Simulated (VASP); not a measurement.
Input of a VASP 6.6.1 run:

The input INCAR:

```
SYSTEM = Ba2CaMoO6
PREC = Accurate ; ENCUT = 600
EDIFF = 1E-7 ; ISMEAR = 0
SIGMA = 0.03 ; LREAL = .False.
LASPH = .True. ; NELM = 80
ALGO = Normal ; ISIF = 3
LWAVE = .False. ; LCHARG = .False.
GGA = CA ; IBRION = 2
NSW = 90 ; EDIFFG = -0.005
KPAR = 2
```

File KPOINTS:

```
regular mesh
0
Gamma
  6 6 6
  0 0 0
```

POSCAR

```
Ba2CaMoO6                               
1.0
    0.0000000000      4.1401230068      4.1401230068
    4.1401230068      0.0000000000      4.1401230068
    4.1401230068      4.1401230068      0.0000000000
  Ba              Ca              Mo              O             
     2     1     1     6
Direct
     0.2500000000000000    0.2500000000000000    0.2500000000000000
     0.7500000000000000    0.7500000000000000    0.7500000000000000
     0.0000000000000000    0.0000000000000000    0.0000000000000000
     0.5000000000000000    0.5000000000000000    0.5000000000000000
     0.7302658048665536    0.2697341951334464    0.2697341951334464
     0.2697341951334464    0.7302658048665536    0.2697341951334464
     0.2697341951334464    0.7302658048665536    0.7302658048665536
     0.7302658048665536    0.2697341951334464    0.7302658048665536
     0.2697341951334464    0.2697341951334464    0.7302658048665536
     0.7302658048665536    0.7302658048665536    0.2697341951334464
```

Potentials or basis: VASP PAW LDA potentials, release 64 (Ba_sv, Ca_sv, Mo_sv, O).

Run with:

```bash
$ cat potpaw_LDA.64/Ba_sv/POTCAR potpaw_LDA.64/Ca_sv/POTCAR potpaw_LDA.64/Mo_sv/POTCAR potpaw_LDA.64/O/POTCAR > POTCAR
$ mpirun -np 2 vasp_std > vasp.out
```

Question: What does it give for the relaxed cell?

Answer: a = 5.856 Å, b = 5.856 Å, c = 5.856 Å, α = 60.00°, β = 60.00°, γ = 60.00°.

Question: What does it give for the band gap on the k mesh?

Answer: 2.12 eV, indirect (least direct gap 2.20 eV).

Final structure:
```xyz
10
Lattice="0.0000 4.1407 4.1407 4.1407 0.0000 4.1407 4.1407 4.1407 0.0000" Properties=species:S:1:pos:R:3 pbc="T T T"
Ba    2.0703    2.0703    2.0703
Ba    6.2110    6.2110    6.2110
Ca    0.0000    0.0000    0.0000
Mo    4.1407    4.1407    4.1407
O     2.2337    4.1407    4.1407
O     4.1407    2.2337    4.1407
O     6.0477    4.1407    4.1407
O     4.1407    6.0477    4.1407
O     4.1407    4.1407    2.2337
O     4.1407    4.1407    6.0477
```

Caveat: spin-orbit coupling is left out, which moves the levels of the heavy elements. A k mesh can miss the band edges.

The LDA cell relaxation behind this (10 atoms in its input) took 2.8 min on 2 MPI ranks of Intel Xeon Platinum 8559C (Emerald Rapids). The host was shared with other jobs, which can slow a run.
